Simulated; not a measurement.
Debugging a charge-density difference against the sublattices of La2O3, space group P-62m (Python API).

`run_drho.py`
```python
import dft as az
import numpy as np

XC = "pbesol"
SMEARING = "fermi_dirac"
CUTOFF = 460
MESH = (6, 6, 6)

VECTORS = np.array([
    [6.26678, 0.0, 0.0],
    [-3.13339, 5.42719, 0.0],
    [0.0, 0.0, 3.29977],
])
SITES = [
    ("La", (1 / 3, 2 / 3, 0.5)),
    ("La", (2 / 3, 1 / 3, 0.5)),
    ("O", (0.49199, 0.49199, 0.0)),
    ("O", (0.0, 0.50801, 0.0)),
    ("O", (0.50801, 0.0, 0.0)),
]


def build(cell):
    crystal = az.Crystal(lattice=az.Lattice.of(cell))
    for symbol, position in SITES:
        crystal = crystal.atom(symbol, position)
    return crystal

def solve(crystal):
    return (
        crystal.calculation()
        .functional(XC)
        .occupations(SMEARING)
        .basis(CUTOFF, grid_basis="typed")
        .kpoints(*MESH)
        .density()
        .run(threads=1)
    )


whole = solve(build(VECTORS))
difference = whole.density().channels[0].density_e_per_ang3.copy()
binding = whole.report["free_energy_ev"]
for element in ["La", "O"]:
    part = az.Crystal(lattice=az.Lattice(VECTORS))
    for symbol, position in SITES:
        if symbol == element:
            part = part.atom(symbol, position)
    alone = solve(part)
    difference -= alone.density().channels[0].density_e_per_ang3
    binding -= alone.report["free_energy_ev"]
    print(f"{element} sublattice: {alone.report['n_electrons']:g} electrons, {alone.report['n_iterations']} iterations")

voxel = abs(np.linalg.det(VECTORS)) / difference.size
print(f"energy of the crystal less its unpolarised sublattices: {binding / len(SITES):.4f} eV/atom")
print(f"net charge of the difference {difference.sum() * voxel:.5f} e, charge rearranged {0.5 * np.abs(difference).sum() * voxel:.3f} e")
print(f"extremes {difference.min():.4f} and {difference.max():.4f} e/A^3")
for (symbol, position) in SITES:
    index = tuple(int(round(p * n)) % n for p, n in zip(position, difference.shape))
    print(f"  change of the pseudo-density at the grid point nearest {symbol}: {difference[index]:+.4f} e/A^3")
```

```console
$ python run_drho.py
Traceback (most recent call last):
  File "run_drho.py", line 45, in <module>
    part = az.Crystal(lattice=az.Lattice(VECTORS))
                              ~~~~~~~~~~^^^^^^^^^
TypeError: Lattice.__init__() takes 1 positional argument but 2 were given
$ echo $?
1
```

Find the fault and give the corrected script.

The fault: a lattice is made by Lattice.of, not by the class itself. Mended:

```diff
--- before
+++ after
@@ -44,3 +44,3 @@
 for element in ["La", "O"]:
-    part = az.Crystal(lattice=az.Lattice(VECTORS))
+    part = az.Crystal(lattice=az.Lattice.of(VECTORS))
     for symbol, position in SITES:
```

With that change:

```console
$ python run_drho.py
La sublattice: 22 electrons, 6 iterations
O sublattice: 18 electrons, 8 iterations
energy of the crystal less its unpolarised sublattices: -6.3209 eV/atom
net charge of the difference 0.00000 e, charge rearranged 1.538 e
extremes -0.0805 and 0.3068 e/A^3
  change of the pseudo-density at the grid point nearest La: +0.0171 e/A^3
  change of the pseudo-density at the grid point nearest La: +0.0171 e/A^3
  change of the pseudo-density at the grid point nearest O: -0.0336 e/A^3
  change of the pseudo-density at the grid point nearest O: -0.0336 e/A^3
  change of the pseudo-density at the grid point nearest O: -0.0336 e/A^3
```

Densities and potentials on the grid are those of the valence electrons, and inside the cores they hang on the potentials used. The structure comes from a database of computed cells and needn't be a stable or known phase. Charge moved counts every rearrangement, bonding and polarisation too, and is no transfer between atoms; the bare sublattices are artificial references. Values near the nuclei depend on the potentials. Hardware and time: 18 s on 1 thread of Arm Neoverse V1 (shared host), peak memory 0.42 GiB.
